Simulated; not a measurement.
## GdIn₃ (Pm-3m): U = 2 eV on Gd f

These are results of DFT, PBE+U, all-electron LAPW, scalar-relativistic, not measurements.

Command: `dft run input.yaml --threads 2 --pin off --max-ram 6144MiB --backend cpu --events-out ev --progress --plain --runs-dir out`

```yaml
crystal:
  lattice:
    - [4.63934027, 0.0, 0.0]
    - [0.0, 4.63934027, 0.0]
    - [0.0, 0.0, 4.63934027]
  atoms:
    - { symbol: Gd, position: [0.0, 0.0, 0.0], spin: -7.0 }
    - { symbol: In, position: [0.5, 0.0, 0.5] }
    - { symbol: In, position: [0.0, 0.5, 0.5] }
    - { symbol: In, position: [0.5, 0.5, 0.0] }
magnetization:
  spin_polarized: true
kpoints:
  mp_grid: { grid: [6, 6, 6] }
scf:
  occupations: { method: fermi_dirac, width: 0.05 }
hamiltonian:
  xc: pbe
  pseudopotentials: { kind: all_electron, lapw: { basis_error: 0.001 } }
  hubbard: { sites: [{ species: Gd, l: f, u_eff: 2 }] }
output:
  forces: true
  stress: true
  eigenvalues: true
  hubbard: { sites: [{ species: Gd, l: f }] }
  populations: true
```

Log:

```
Gd: projections on atomic orbitals take those of the free atom 1s2 2s2 2p6 3s2 3p6 3d10 4s2 4p6 4d10 4f7 5s2 5p6 5d1 6s2, of charge +0.00 (hamiltonian.pseudopotentials.projection_atoms)
In: projections on atomic orbitals take those of the free atom 1s2 2s2 2p6 3s2 3p6 3d10 4s2 4p6 4d10 5s2 5p1, of charge +0.00 (hamiltonian.pseudopotentials.projection_atoms)
LAPW: plane waves up to 6.955 Å⁻¹, error target 1.0e-3 eV per atom; small_component_spin mean_spin; In in spheres of 1.607 Å, 21 of its electrons in bands, Dirac shells []; Gd in spheres of 1.674 Å, 34 of its electrons in bands, Dirac shells [] (how accurate: hamiltonian.pseudopotentials.lapw.basis_error, Limitations)
Engine: dft
Pseudopotentials: kind: all_electron
Pseudopotential: Gd, LAPW, valence charge 34, lapw/all_electron/scalar/gaussian/Gd, Koelling and Harmon's equation, gaussian nucleus
Pseudopotential: In, LAPW, valence charge 21, lapw/all_electron/scalar/gaussian/In, Koelling and Harmon's equation, gaussian nucleus
Functional definition: PBE
  parameter kappa = 0.804
  parameter beta = 0.06672455060314922
  exchange = pbe_x(kappa = kappa, mu = beta*pi^2/3)
  correlation = pbe_c(beta = beta)
Crystal: 4 atoms, lattice volume = 99.855 Å³
Basis set: ecut = 184.28234732376066 eV, 587 PW (Γ), exchange–correlation at level 2
Bands: 63, of which v1, the nominal top of the filled ones, is band 49 counted from 1 (48 counted from 0)
Symmetry: 48 space group operations
Space group: Pm-3m (ITA 221), of the structure as read, at distance tolerance 4.6e-5 Å
Magnetic group: BNS 221.92 (UNI 1594), of the structure as read, at distance tolerance 4.6e-5 Å
k-points: 20 of 216
Non-local potential: Gd, projectors of the file, none
Non-local potential: In, projectors of the file, none
Initial density: superposition of atomic densities (chi_scale 0.1, normalization cell, long waves kept (reshape's long-wave potential 0.00 eV rms))
Starting moments: Σ|m| = 7 μB on 1 of 4 sites
Initial wavefunctions: plane waves of lowest kinetic energy (no species holds an atomic orbital)
Functional: x = pbe(κ = 0.804, μ = 0.2195149727645171), c = pbe(β = 0.06672455060314922)
iter 1 solved again at ethr=4.24e-4 eV; its pass at ethr=1.00e-1 eV (dr2=4.11e-1 eV) is discarded
SCF iter   1: F=—  HF=-786833.094426 eV  |F-HF|=—  |Δ(HF+E_count)|=         —  Δρ=6.98e-3 (↑5.54e-3 ↓6.98e-3)  dr2=4.11e-1  dr2_m=3.12e-3  M=-7.053 μB ∫|m|=7.258 μB  β_m=0.30  ethr=4.24e-4  ⟨swp⟩=2.5  Hψ=15659  notcnv=0
Mixer restart at iter 1: flushing history
preconditioner: auto → Kerker (q_TF=auto, 2.715 Å⁻¹)  [metal: Δε(μ)=0.082 eV  Ē_g=14.944 eV  σ=0.050 eV  W_gap=0.36  n_scr=32 (ndim 8)  ℏωp=27.6 eV  f_vac=0.000  D(μ)=0.95/eV (n_scr^D=0)]
[...]
the basis was enlarged: its passes take 250.1 KiB over the memory plan, 2 of 2 planned eigensolver slots
[...]
SCF iter   8: F=—  HF=-786832.894894 eV  |F-HF|=—  |Δ(HF+E_count)|=   7.91e-5  Δρ=2.68e-5 (↑2.68e-5 ↓2.40e-5)  dr2=6.51e-6  dr2_m=9.27e-9  M=-7.070 μB ∫|m|=7.275 μB  β_m=0.92  ethr=3.97e-8  ⟨swp⟩=3.0  Hψ=7658  notcnv=0
SCF iter   9: F=—  HF=-786832.894895 eV  |F-HF|=—  |Δ(HF+E_count)|=   3.18e-7  Δρ=9.68e-6 (↑9.68e-6 ↓8.37e-6)  dr2=8.64e-7  dr2_m=1.15e-9  M=-7.071 μB ∫|m|=7.275 μB  β_m=0.90  ethr=6.72e-9  ⟨swp⟩=2.6  Hψ=7545  notcnv=0
[...]
  E_smearing   = -0.012931  (= −TS)
  E_closure    = 0.000000  (closes the sum)
  E_atoms      = -786809.457298  (free atoms, spherical and without spin; not in F)
  Σ components = -786832.894895   (vs F -786832.894895, Δ=0.00e0)
  Basis errors (estimates in eV, not in F): energy 2.2e-4 per atom: plane waves 1.9e-4 (9.9e-5 summed), levels above the bands 4.8e-57, relativity 9.7e-8, radial functions 2.4e-5, core shells 2.6e-8; eigenvalues (radial functions only) 1.3e-6; not estimated: angular momenta, meshes, grids; target (lapw.basis_error) 1.0e-3; muffin-tin radii In 1.607 Å, Gd 1.674 Å
--- Forces (eV/Å), atoms counted from 1 ---
  atom   1  Gd    -0.00000000    -0.00000000    -0.00000000
  atom   2  In    -0.00000000    -0.00000000    -0.00000000
  atom   3  In     0.00000000     0.00000000    -0.00000000
  atom   4  In    -0.00000000    -0.00000000    -0.00000000
  max |Σ_I F_I| component: 1.12e-30 eV/Å
--- Stress (GPa, compression-positive) ---
        1.296770       0.000000       0.000000
        0.000000       1.296770       0.000000
        0.000000       0.000000       1.296770
  P = ⅓ Tr σ = 1.2968 GPa (12.968 kbar)
--- Band table (eV; the first three rows and the last of 40) ---
  k-point 0 ↑: bands = ["-250.7866", "-250.7866", "-250.7866", "-122.3630", "-122.3630", "-122.3579", "-122.3579", "-122.3579", "-99.7433", "-99.7427", "-99.7427", "-58.2474", "-58.2474", "-58.2474", "-58.2082", "-58.2082", "-58.2082", "-58.2077", "-58.2077", "-58.2077", "-26.6726", "-4.9233", "-4.9233", "-4.9233", "0.8841", "0.8868", "0.8868", "0.8868", "1.0695", "1.0695", "1.2076", "1.2076", "1. …
  k-point 1 ↑: bands = ["-250.7866", "-250.7866", "-250.7866", "-122.3630", "-122.3630", "-122.3579", "-122.3579", "-122.3579", "-99.7433", "-99.7428", "-99.7427", "-58.2474", "-58.2474", "-58.2474", "-58.2082", "-58.2081", "-58.2081", "-58.2078", "-58.2078", "-58.2077", "-26.6724", "-4.9408", "-4.9251", "-4.9251", "0.8944", "0.9122", "0.9220", "0.9220", "1.0787", "1.0938", "1.2001", "1.2146", "1. …
  k-point 2 ↑: bands = ["-250.7866", "-250.7866", "-250.7866", "-122.3630", "-122.3630", "-122.3579", "-122.3579", "-122.3579", "-99.7432", "-99.7428", "-99.7427", "-58.2473", "-58.2473", "-58.2472", "-58.2084", "-58.2081", "-58.2081", "-58.2079", "-58.2079", "-58.2078", "-26.6718", "-4.9754", "-4.9285", "-4.9285", "0.9108", "0.9821", "1.0190", "1.0190", "1.0985", "1.1545", "1.1838", "1.2205", "1. …
  k-point 19 ↓: bands = ["-256.8013", "-256.8013", "-256.8013", "-128.3208", "-128.3208", "-128.3145", "-128.3145", "-128.3145", "-99.7414", "-99.7414", "-99.7414", "-58.2498", "-58.2419", "-58.2419", "-58.2091", "-58.2091", "-58.2091", "-58.2038", "-58.2038", "-58.2038", "-29.7884", "-7.2143", "-7.2143", "-7.2143", "1.0033", "1.0119", "1.0119", "1.0119", "1.0836", "1.0836", "1.0836", "1.2387", "1 …
Occupation matrices written to <dir>
--- Löwdin populations: 4 sites ---
  site symbol       q [e]    m [muB]
     0     Gd     63.7495    -7.2077
     1     In     49.0706     0.0445
     2     In     49.0706     0.0445
     3     In     49.0706     0.0445
  spilling = 0.000184 (of n_electrons = 211.000000)
--- Occupation matrices: 1 shell (run DFT+U table (ortho-atomic); ε = 1.36e-3) ---
  Gd0 f_4F: site group Oh (m-3m)
  Gd0 f_4F up     Tr n = 0.0596  λ = 0.005 0.006 0.006 0.006 0.012 0.012 0.012  [4× z3 0.25 (T1u 0.75) T1u(0.75) | 3× z(x2-y2) 0.33 (T2u 1.00) T2u(1.00)]
  Gd0 f_4F dn     Tr n = 6.9940  λ = 0.999 0.999 0.999 1.000 1.000 1.000 1.000  [7× z3 0.14 (T1u 0.43) T1u(0.43)]
  Tr n, λ and their labels are of the run-group-symmetrised matrices; stabiliser: 48 of 96 elements of G0×{1,Θ} (closed), max defect 4.0e-15 at τ = 2.9e-4
```

populations.tsv:

```
# site	symbol	l	j	q_up	q_dn
# orbitals = lowdin
# n_electrons = 211.000000
# spilling = 0.000184
# projection_atom_Gd: 1s2 2s2 2p6 3s2 3p6 3d10 4s2 4p6 4d10 4f7 5s2 5p6 5d1 6s2
# projection_atom_In: 1s2 2s2 2p6 3s2 3p6 3d10 4s2 4p6 4d10 5s2 5p1
0	Gd	0_1S	-	1.000000	1.000000
0	Gd	0_2S	-	0.999982	0.999982
0	Gd	0_3S	-	0.999767	0.999764
0	Gd	0_4S	-	0.997581	0.997519
0	Gd	0_5S	-	0.966764	0.961562
0	Gd	0_6S	-	0.165969	0.183939
0	Gd	1_2P	-	3.000000	3.000000
0	Gd	1_3P	-	2.999998	2.999997
0	Gd	1_4P	-	2.999879	2.999873
0	Gd	1_5P	-	2.976741	2.983981
0	Gd	2_3D	-	4.999998	4.999998
0	Gd	2_4D	-	4.999963	4.999946
0	Gd	2_5D	-	1.104604	1.358068
0	Gd	3_4F	-	0.059628	6.993985
1	In	0_1S	-	0.999999	0.999999
1	In	0_2S	-	0.999954	0.999954
1	In	0_3S	-	0.999301	0.999305
1	In	0_4S	-	0.990419	0.990468
1	In	0_5S	-	0.590192	0.568470
1	In	1_2P	-	3.000000	3.000000
1	In	1_3P	-	2.999964	2.999965
1	In	1_4P	-	2.995730	2.995819
1	In	1_5P	-	0.993211	0.969982
1	In	2_3D	-	4.999999	4.999999
1	In	2_4D	-	4.988774	4.989073
2	In	0_1S	-	0.999999	0.999999
2	In	0_2S	-	0.999954	0.999954
2	In	0_3S	-	0.999301	0.999305
2	In	0_4S	-	0.990419	0.990468
2	In	0_5S	-	0.590192	0.568470
2	In	1_2P	-	3.000000	3.000000
2	In	1_3P	-	2.999964	2.999965
2	In	1_4P	-	2.995730	2.995819
2	In	1_5P	-	0.993211	0.969982
2	In	2_3D	-	4.999999	4.999999
2	In	2_4D	-	4.988774	4.989073
3	In	0_1S	-	0.999999	0.999999
3	In	0_2S	-	0.999954	0.999954
3	In	0_3S	-	0.999301	0.999305
[...]
```

Site moments (μB): Gd1 -7.12, In2 0.02, In3 0.02, In4 0.02. Cell moment -7.07 μB.

The magnetic group in the log treats spin as a scalar label, without spin–orbit coupling.

Spin–orbit coupling is left out although heavy atoms are present. With open f shells a run can end in a state that isn't the lowest. None of this fixes the real material's magnetic order: only patterns that fit the cell were computed, without spin fluctuations and on one mesh and smearing, with a functional that can overstate moments.

It took 34 s on 2 threads of Arm Neoverse V2, on a shared host, peak memory 0.71 GiB.
